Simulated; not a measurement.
The system is NiS.

```
Ni S
1.0
     3.42500    0.00000    0.00000
    -1.71250    2.96614    0.00000
     0.00000    0.00000    5.34000
Ni S
2 2
Cartesian
  0.0000 0.0000 2.6700
  0.0000 0.0000 0.0000
  1.7125 0.9887 4.0050
  0.0000 1.9774 1.3350
```

Base run:

- Program: an electronic-structure code
- Functional: r2SCAN
- Potentials or basis: built-in PAW
- Cutoff: 500 eV (not typed: the program's choice for these potentials)
- k mesh: 9 × 9 × 5
- Occupations: fermi-dirac, width 0.05 eV
- Spin: collinear spin, ferromagnetic start
- Starting moments: [1.0, 1.0, 0.0, 0.0] μB

Its results: band gap on the k mesh 0.71 eV, indirect (least direct gap 0.94 eV); pressure 4.2 GPa; net moment 0.00 μB per cell.

Problem. The run is repeated on the same cell with these changes: functional from r2SCAN to PBE; cutoff from 500 eV (not typed: the program's choice for these potentials) to 420 eV (not typed: the program's choice for these potentials); k mesh from 9 × 9 × 5 to 7 × 7 × 4. What comes out?

Solution. Band gap on the k mesh none (metal or under the smearing width); pressure -1.8 GPa; net moment 0.00 μB per cell.

Several settings changed at once, so the effect can't be laid on one alone.

Caveats: the starting moments weren't kept; the magnetic or orbital state may not be the lowest (some runs); the k mesh misses the band edges, so the gap on the mesh is wider than the one along the path (some runs); the PAW data sets come from PBE, with cores solved anew for the run's functional, which leaves a small shift of forces and pressure (some runs).

Wall-clock times with 4 atoms in the input: PBE single point, 22 s; r2SCAN band structure, 1.7 min. They ran on 2 threads of Arm Neoverse V1. Launch command: `dft run input.yaml --threads 2 --pin off --max-ram 5120MiB --backend cpu --events-out ev --progress --plain --runs-dir out`. The times give a sense of scale, and aren't a controlled comparison. The hosts were shared with other jobs. The program was a development build.
